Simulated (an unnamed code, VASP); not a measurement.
## ZrS in VASP and in the unnamed code

```
Zr S
1.0
     0.00000    2.62500    2.62500
     2.62500    0.00000    2.62500
     2.62500    2.62500    0.00000
Zr S
1 1
Direct
  0.00000 0.00000 0.00000
  0.50000 0.50000 0.50000
```

Alike in both runs: task single point; functional BLYP; dispersion D4; k mesh 9 × 9 × 9; occupations gaussian, width 0.05 eV; collinear spin.

|  | VASP | unnamed code |
| --- | --- | --- |
| version | VASP 6.6.1 | unnamed code |
| potentials or method | VASP PAW PBE potentials, release 64 (Zr_sv, S), cutoff 520 eV | all-electron LAPW, point nuclei |

VASP gave:

| Quantity | Value |
| --- | --- |
| gap on the k mesh at the Fermi level (eV) | none |
| pressure (GPa) | -0.5 |
| net moment per atom (μB) | 0.00 |
| dispersion energy (meV/atom) | -616.8 |

Task: Which values does the unnamed code return?

Result: gap on the k mesh at the Fermi level (eV): none; pressure (GPa): -0.6; net moment per atom (μB): 0.00; dispersion energy (meV/atom): -616.9.

A gap of «none» marks a metal or a gap that the smearing closes. The unnamed code ran all-electron here, so the differences hold the error of VASP's frozen core and of both bases.

Caveats: pairwise dispersion overbinds metals, which lowers pressure and volume; the PAW data sets were made with another functional, which shifts forces and pressure a little (VASP); the starting moments weren't kept (unnamed code).

How long it took:

|  | VASP | unnamed code |
| --- | --- | --- |
| wall time | not given | 15 s |
| run on | 1 core | 1 thread |
| processor | Intel Xeon Platinum 8488C (Sapphire Rapids) | Arm Neoverse V1 |
| launch command | `mpirun -np 1 vasp_std > vasp.out` | `dft run input.yaml --threads 1 --pin off --max-ram 2560MiB --backend cpu --events-out ev --progress --plain --runs-dir out` |

Each time is that of a single run on a host shared with other jobs, which can slow it. A run may also have computed things that aren't shown. The unnamed code was a development build. These times show the scale of the cost.
